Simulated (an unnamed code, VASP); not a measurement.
# CoO: VASP beside the unnamed code, part 2 of 3

Aim: how closely do two programs agree when they are given the same cell, functional and k mesh? The cell is taken from a series of runs on this material, whose earlier steps may have relaxed, scaled, displaced or heated it; both programs get it as it stands.

VASP 6.6.1 and the unnamed code.

So far. Step 2 (unnamed code: single point, PBE, DFT+U, pair 1): The run ends at a pressure of 10.67 GPa.

### 3. VASP: single point, PBE, DFT+U, pair 1

Level of this step: PBE, DFT+U (Co d 3.5 eV), spin-polarised from a ferromagnetic start; plane waves and PAW (Co, O) (VASP).

The same cell, functional, mesh and smearing now go to VASP, with its own data sets.

Lines of VASP's logs that name or quote its potential files are left out.

Input file INCAR:

```
SYSTEM = CoO
PREC = Accurate
ENCUT = 600
EDIFF = 1E-06
NELM = 200
ISMEAR = -1
SIGMA = 0.05
LREAL = .FALSE.
ALGO = Normal
GGA = PE
NBANDS = 16
ISPIN = 2
MAGMOM = 2.59 0.23
LDAU = .TRUE.
LDAUTYPE = 2
LDAUL = 2 -1
LDAUU = 3.5 0
LDAUJ = 0 0
LDAUPRINT = 1
LASPH = .TRUE.
LMAXMIX = 4
LORBIT = 11
LWAVE = .FALSE.
LCHARG = .FALSE.
ISIF = 2
GGA_COMPAT = .FALSE.
KPAR = 2
```

Input file POSCAR:

```
CoO
1.0
   -1.5080000000      1.5080000000      2.1072475400
    1.5080000000     -1.5080000000      2.1072475400
    1.5080000000      1.5080000000     -2.1072475400
Co O
1 1
Direct
    0.0000000000      0.0000000000      0.0000000000
    0.5000000000      0.5000000000      0.0000000000
```

Input file KPOINTS:

```
Automatic mesh
0
Gamma
7 7 7
0 0 0
```

Potentials, in the order of the species: Co and O (PBE family, release 64).

Command:

```bash
> mpirun -np 2 vasp_std
```

Numbers of over 12 decimals in the logs are rounded to 6 here.

What it wrote:

```text
[banner, memory and clock lines left out]
running    2 mpi-ranks, on    1 nodes
 distrk:  each k-point on    1 cores,    2 groups
 distr:  one band on    1 cores,    1 groups

 POSCAR found type information on POSCAR CoO
 POSCAR found :  2 types and       2 ions
 LDA part: xc-table for (Slater+PW92), standard interpolation
 POSCAR, INCAR and KPOINTS ok, starting setup
 FFT: planning ... GRIDC
 FFT: planning ... GRID_SOFT
 FFT: planning ... GRID
 WAVECAR not read
 entering main loop
       N       E                     dE             d eps       ncg     rms          rms(c)
DAV:   1     0.859805297579E+02    0.85981E+02   -0.74483E+03  2576   0.122E+03
DAV:   2    -0.791989058463E+01   -0.93900E+02   -0.80829E+02  2792   0.252E+02
DAV:   3    -0.130251060750E+02   -0.51052E+01   -0.50546E+01  3176   0.642E+01
DAV:   4    -0.130749540448E+02   -0.49848E-01   -0.49829E-01  3224   0.613E+00
DAV:   5    -0.130763149415E+02   -0.13609E-02   -0.13609E-02  3264   0.102E+00    0.159E+01
DAV:   6    -0.115953164077E+02    0.14810E+01   -0.15573E+01  3384   0.699E+01    0.177E+01
DAV:   7    -0.111940815226E+02    0.40123E+00   -0.36986E+00  2952   0.422E+01    0.823E+00
DAV:   8    -0.113552867159E+02   -0.16121E+00   -0.71091E-01  3064   0.109E+01    0.485E+00
DAV:   9    -0.113436829411E+02    0.11604E-01   -0.15191E-01  3376   0.109E+01    0.143E+00
DAV:  10    -0.113900925509E+02   -0.46410E-01   -0.70179E-02  3160   0.837E+00    0.635E-01
DAV:  11    -0.114238826839E+02   -0.33790E-01   -0.28567E-02  3304   0.335E+00    0.274E-01
DAV:  12    -0.114247034925E+02   -0.82081E-03   -0.20796E-03  3376   0.448E-01    0.174E-01
DAV:  13    -0.114254469164E+02   -0.74342E-03   -0.86765E-04  3184   0.640E-01    0.481E-02
DAV:  14    -0.114254656516E+02   -0.18735E-04   -0.13530E-04  3344   0.112E-01    0.219E-02
DAV:  15    -0.114254701872E+02   -0.45356E-05   -0.60857E-06  3216   0.317E-02    0.124E-02
DAV:  16    -0.114254708152E+02   -0.62794E-06   -0.23263E-06  2584   0.424E-02
   1 F= -.11425471E+02 E0= -.11416483E+02  d E =-.179749E-01  mag=     3.0003
```

From OUTCAR (step 3):

```text
ion  position               nearest neighbor table
   1  0.000  0.000  0.000-   2 2.11   2 2.11   2 2.13   2 2.13   2 2.13   2 2.13
   2  0.500  0.500  0.000-   1 2.11   1 2.11   1 2.13   1 2.13   1 2.13   1 2.13

  LATTYP: Found a body centered tetragonal cell.
 ALAT       =     3.0160000000
 C/A-ratio  =     1.3973790053

 Subroutine GETGRP returns: Found 16 space group operations
 (whereof 16 operations were pure point group operations)

The static configuration has the point symmetry D_4h.

 Found     40 irreducible k-points:

   k-points           NKPTS =     40   k-points in BZ     NKDIM =     40   number of bands    NBANDS=     16

   dimension x,y,z NGX =    24 NGY =   24 NGZ =   24
   dimension x,y,z NGXF=    48 NGYF=   48 NGZF=   48

   ENCUT  =  600.0 eV  44.10 Ry    6.64 a.u.   5.99  5.99  5.99*2*pi/ulx,y,z

   NELECT =      15.0000    total number of electrons

 k-points in reciprocal lattice and weights: Automatic mesh
   0.00000000  0.00000000  0.00000000       0.003
   0.14285714 -0.00000000  0.00000000       0.023
   0.28571429  0.00000000 -0.00000000       0.023
   0.42857143 -0.00000000  0.00000000       0.023
   0.14285714  0.14285714  0.00000000       0.023
   0.28571429  0.14285714  0.00000000       0.047
   0.42857143  0.14285714  0.00000000       0.047
  -0.42857143  0.14285714  0.00000000       0.047
  -0.28571429  0.14285714 -0.00000000       0.047
[...]
-0.42857143  0.42857143  0.42857143       0.012
  -0.42857143 -0.42857143  0.42857143       0.006

atom =   1  type =  1  l = 2

 onsite density matrix

spin component  1

  1.0121  0.0000  0.0000  0.0000  0.0000
  0.0000  0.9702 -0.0000  0.0000  0.0000
  0.0000 -0.0000  1.0159  0.0000 -0.0000
  0.0000  0.0000  0.0000  0.9702  0.0000
  0.0000  0.0000 -0.0000  0.0000  0.9672

spin component  2

  0.1241 -0.0000  0.0000 -0.0000 -0.0000
 -0.0000  0.4932  0.0000  0.0000 -0.0000
  0.0000  0.0000  0.1510 -0.0000 -0.0000
 -0.0000  0.0000 -0.0000  0.4932  0.0000
 -0.0000 -0.0000 -0.0000  0.0000  0.9599

 occupancies and eigenvectors

  o =  0.1241  v =  0.0000  0.0000  0.0000  0.0000  0.0000  1.0000  0.0000  0.0000  0.0000  0.0000      0.0000  0.0000  0.0000  0.0000  0.0000  0.0000  0.0000  0.0000  0.0000  0.0000
  o =  0.1510  v =  0.0000  0.0000  0.0000  0.0000  0.0000  0.0000 -0.0000  1.0000 -0.0000  0.0000      0.0000  0.0000  0.0000  0.0000  0.0000  0.0000  0.0000  0.0000  0.0000  0.0000
  o =  0.4932  v =  0.0000  0.0000  0.0000  0.0000  0.0000  0.0000 -0.5806  0.0000  0.8142 -0.0000      0.0000  0.0000  0.0000  0.0000  0.0000  0.0000  0.0000  0.0000  0.0000  0.0000
  o =  0.4932  v =  0.0000  0.0000  0.0000  0.0000  0.0000  0.0000  0.8142  0.0000  0.5806 -0.0000      0.0000  0.0000  0.0000  0.0000  0.0000  0.0000  0.0000  0.0000  0.0000  0.0000
  o =  0.9599  v =  0.0000  0.0000  0.0000  0.0000  0.0000  0.0000 -0.0000  0.0000 -0.0000 -1.0000      0.0000  0.0000  0.0000  0.0000  0.0000  0.0000  0.0000  0.0000  0.0000  0.0000
  o =  0.9672  v =  0.0000  0.0000 -0.0000  0.0000 -1.0000  0.0000  0.0000  0.0000  0.0000  0.0000      0.0000  0.0000  0.0000  0.0000  0.0000  0.0000  0.0000  0.0000  0.0000  0.0000
  o =  0.9702  v =  0.0000  0.9563 -0.0000 -0.2925  0.0000  0.0000  0.0000  0.0000  0.0000  0.0000      0.0000  0.0000  0.0000  0.0000  0.0000  0.0000  0.0000  0.0000  0.0000  0.0000
  o =  0.9702  v =  0.0000 -0.2925  0.0000 -0.9563 -0.0000  0.0000  0.0000  0.0000  0.0000  0.0000      0.0000  0.0000  0.0000  0.0000  0.0000  0.0000  0.0000  0.0000  0.0000  0.0000
  o =  1.0121  v =  1.0000  0.0000  0.0000  0.0000  0.0000  0.0000  0.0000  0.0000  0.0000  0.0000      0.0000  0.0000  0.0000  0.0000  0.0000  0.0000  0.0000  0.0000  0.0000  0.0000
  o =  1.0159  v =  0.0000 -0.0000 -1.0000 -0.0000  0.0000  0.0000  0.0000  0.0000  0.0000  0.0000      0.0000  0.0000  0.0000  0.0000  0.0000  0.0000  0.0000  0.0000  0.0000  0.0000

 average (electrostatic) potential at core
       1 -81.2407       2 -67.6540

 E-fermi :   7.8449

 spin component 1
 k-point     1 :       0.0000    0.0000    0.0000
  band No.  band energies     occupation
    ...
      5       2.9060      1.00000
      6       3.7653      1.00000
      7       5.0292      1.00000
      8       5.1778      1.00000
      9       5.1778      1.00000
     10       9.1393      0.00000
     11      24.9613      0.00000
     12      25.0805      0.00000
     13      25.0805      0.00000
     14      25.4795      0.00000
    ...

 k-point     2 :       0.1429   -0.0000    0.0000
  band No.  band energies     occupation
    ...
      5       2.9694      1.00000
      6       3.5993      1.00000
      7       4.5458      1.00000
      8       5.6754      1.00000
      9       5.7758      1.00000
     10      10.4062      0.00000
     11      21.5779      0.00000
     12      24.6208      0.00000
     13      24.8915      0.00000
     14      27.2337      0.00000
    ...

 k-point     3 :       0.2857    0.0000   -0.0000
  band No.  band energies     occupation
    ...
      5       3.2531      1.00000
      6       3.6592      1.00000
      7       4.5728      1.00000
      8       6.5999      1.00000
      9       6.7028      1.00000
     10      12.2684      0.00000
     11      18.7946      0.00000
     12      22.8655      0.00000
     13      23.1135      0.00000
     14      27.4958      0.00000
    ...

 k-point     4 :       0.4286   -0.0000    0.0000
  band No.  band energies     occupation
    ...
      5       3.4902      1.00000
      6       3.8640      1.00000
      7       4.8382      1.00000
      8       7.1967      1.00000
      9       7.2942      0.99998
     10      13.1099      0.00000
     11      17.5931      0.00000
     12      21.5554      0.00000
     13      21.7905      0.00000
     14      27.8155      0.00000
    ...

 k-point     5 :       0.1429    0.1429    0.0000
  band No.  band energies     occupation
    ...
      5       3.1736      1.00000
      6       3.6332      1.00000
      7       4.5347      1.00000
      8       5.4318      1.00000
      9       6.6033      1.00000
     10      11.8409      0.00000
     11      20.1492      0.00000
     12      21.9552      0.00000
     13      24.7189      0.00000
     14      26.1954      0.00000
    ...

 k-point     6 :       0.2857    0.1429    0.0000
  band No.  band energies     occupation
    ...
      5       3.3849      1.00000
      6       3.7794      1.00000
      7       4.6279      1.00000
      8       5.8989      1.00000
      9       7.1674      1.00000
     10      13.5280      0.00000
     11      18.2115      0.00000
     12      20.3355      0.00000
     13      22.8011      0.00000
     14      28.0634      0.00000
    ...

  Total        0.3671354      0.3671354     -0.5982573      0.0000000     -0.0000000      0.0000000
  in kB       30.6872991     30.6872991    -50.0057949      0.0000000     -0.0000000      0.0000000
  external PRESSURE =       3.7896011 kB  Pullay stress =       0.0000000 kB

  energy-cutoff  :      600.00
  volume of cell :       19.17
      direct lattice vectors                 reciprocal lattice vectors
    -1.508000000  1.508000000  2.107247540     0.000000000  0.331564987  0.237276348
     1.508000000 -1.508000000  2.107247540     0.331564987  0.000000000  0.237276348
     1.508000000  1.508000000 -2.107247540     0.331564987  0.331564987  0.000000000

 POSITION                                       TOTAL-FORCE (eV/Angst)
 -----------------------------------------------------------------------------------
      0.00000      0.00000      0.00000        -0.000000      0.000000      0.000000
      0.00000      0.00000      2.10725         0.000000     -0.000000     -0.000000
 -----------------------------------------------------------------------------------
    total drift:                               -0.000000      0.000000     -0.000000

  FREE ENERGIE OF THE ION-ELECTRON SYSTEM (eV)
  ---------------------------------------------------
  free  energy   TOTEN  =       -11.4254708152 eV

  energy  without entropy=      -11.4074959200  energy(sigma->0) =      -11.41648337

 total charge
# of ion       s       p       d       tot
------------------------------------------
    1        0.303   0.371   7.133   7.806
    2        1.548   3.460   0.000   5.008
--------------------------------------------------
tot          1.851   3.831   7.133  12.814

 magnetization (x)
# of ion       s       p       d       tot
------------------------------------------
    1        0.020   0.018   2.713   2.751
    2        0.023   0.215   0.000   0.238
--------------------------------------------------
tot          0.043   0.232   2.713   2.988

[... 6 further parts left out ...]
```

The run ends at a pressure of 0.38 GPa.

### 4. Side by side

Known differences besides the potentials themselves: VASP starts from the moments at which the unnamed code ended; U acts on the PAW sphere in VASP and on atomic orbitals in the unnamed code, so only states and trends compare; the data sets hold 23 valence electrons in the unnamed code (on its default PAW (the set named soft_2) files) and 15 in VASP; the cutoff is 420 eV in the unnamed code and 600 eV in VASP; site moments are counted in spheres of each program's own size. Total energies have different zeros and are not compared.

Compared:

```csv
quantity,unnamed code,VASP,difference
pressure (GPa),10.67,0.38,+10.29
total moment (μB),3.00,3.00,0.00
moment on Co1 (μB),2.59,2.75,-0.16
moment on O2 (μB),0.23,0.24,-0.01
```

### 5. What the set-up changes

Further runs change the set-up of one program: the unnamed code's method, potentials or start, or VASP's data sets, cutoff or form of LDA. The table gives the unnamed code less VASP for each quantity, since a change that brings one quantity closer may part another.

```csv
run,pressure (GPa),total moment (μB)
as above,10,-3.0e-4
VASP with the data sets Co_sv and O,10,0
```

### 6. The unnamed code: single point, PBE, DFT+U, pair 2

With cell and atoms fixed, the geometry can't cause a difference; cores, projectors, grids and the points listed under the comparison can.

The cell is taken from a series of runs on this material, whose earlier steps may have relaxed, scaled, displaced or heated it; both programs get it as it stands.

Input file input.yaml:

```yaml
crystal:
  lattice:
    - [-1.508, 1.508, 2.10724754]
    - [1.508, -1.508, 2.10724754]
    - [1.508, 1.508, -2.10724754]
  atoms:
    - { symbol: Co, position: [0.0, 0.0, 0.0], spin: 0.9 }
    - { symbol: O, position: [0.5, 0.5, 0.0] }
magnetization:
  spin_polarized: true
kpoints:
  mp_grid: { grid: [7, 7, 7] }
hamiltonian:
  xc: pbe
  hubbard: { sites: [{ species: Co, l: d, u_eff: 3.5 }] }
scf:
  occupations: { method: fermi_dirac, width: 0.05 }
  max_iter: 120
  convergence: { dr2_threshold: 1.0e-08 }
basis:
  ecutwfc: 420.0
output:
  stress: true
```

Command:

```bash
> dft run input.yaml --threads 1 --pin off --max-ram 2560MiB --backend cpu --events-out ev --progress --plain --runs-dir out
```

What it wrote:

```text
[...]
Crystal: 2 atoms, lattice volume = 19.168 Å³
Basis set: ecut = 420 eV, 339 PW (Γ)
Bands: 16, of which v1, the nominal top of the filled ones, is band 12 counted from 1 (11 counted from 0)
Symmetry: 16 space group operations
[...]
k-points: 40 of 343
[...]
k-point 1 ↑: bands = [... 8 lower, 9.2263, 9.2717, 11.2608, 11.3166, 11.4421, 16.8692, 28.2706, 30.2780]
  k-point 2 ↑: bands = [... 8 lower, 9.0656, 9.2843, 11.0430, 11.0988, 11.3686, 19.4652, 25.4570, 26.5184]
  k-point 99 ↓: bands = [... 8 lower, 11.7724, 11.7924, 16.0387, 17.2183, 17.7014, 20.6759, 24.1713, 26.6905]
Occupation matrices written to <dir>
[key lines of the parts left out:]
SCF converged after 2 iterations
Magnetization: 3.0000 μB (13.0000 up, 10.0000 down)
Free energy (F): -5691.353098 eV
Fermi energy:    14.332611 eV
P = ⅓ Tr σ = 10.6663 GPa (106.663 kbar)
```

Wall time 2.4 min (1 thread of Arm Neoverse V1, shared host); peak memory 0.61 GiB.

The run ends at a pressure of 10.67 GPa.

### 7. VASP: single point, PBE, DFT+U, pair 2

The same cell, functional, mesh and smearing now go to VASP, with its own data sets.

INCAR is that of step 3.

POSCAR is that of step 3.

KPOINTS is that of step 3.

Command:

```bash
> mpirun -np 2 vasp_std
```

What it wrote:

```text
[... set-up lines as in an earlier step ...]
 entering main loop
       N       E                     dE             d eps       ncg     rms          rms(c)
[... 16 cycles as in an earlier step ...]
   1 F= -.11425471E+02 E0= -.11416483E+02  d E =-.179749E-01  mag=     3.0003
```

OUTCAR, selected parts (step 7):

```text
[... 7 parts as in an earlier step ...]

[... 1 further part left out ...]
[key lines of the parts left out:]
E-fermi :   7.8449
```

The run ends at a pressure of 0.38 GPa.

### 8. Comparison

What differs besides the data sets and the points named for the pairs above, as far as they apply: the data sets hold 23 valence electrons in the unnamed code (on its default PAW (the set named soft_2) files) and 15 in VASP. Total energies have different zeros and are not compared.

The two programs side by side:

```csv
quantity,unnamed code,VASP,difference
pressure (GPa),10.67,0.38,+10.29
total moment (μB),3.00,3.00,0.00
moment on Co1 (μB),2.59,2.75,-0.16
moment on O2 (μB),0.23,0.24,-0.01
```

[end of part 2 of 3]

[Lines on the potential files, build, host, timing and source positions are cut from VASP's logs without a mark.]

[Logs are printed without paths, hosts, clocks, repeated set-up lines and the standing remarks that a program may print on its own settings, such as how far it seeks lower states.]

[Hosts, paths, dates, database ids (printed as entryN), source tags and the programs' standing remarks are cut or masked in the printed files.]

[VASP runs that did not converge can be left out without a line of their own.]
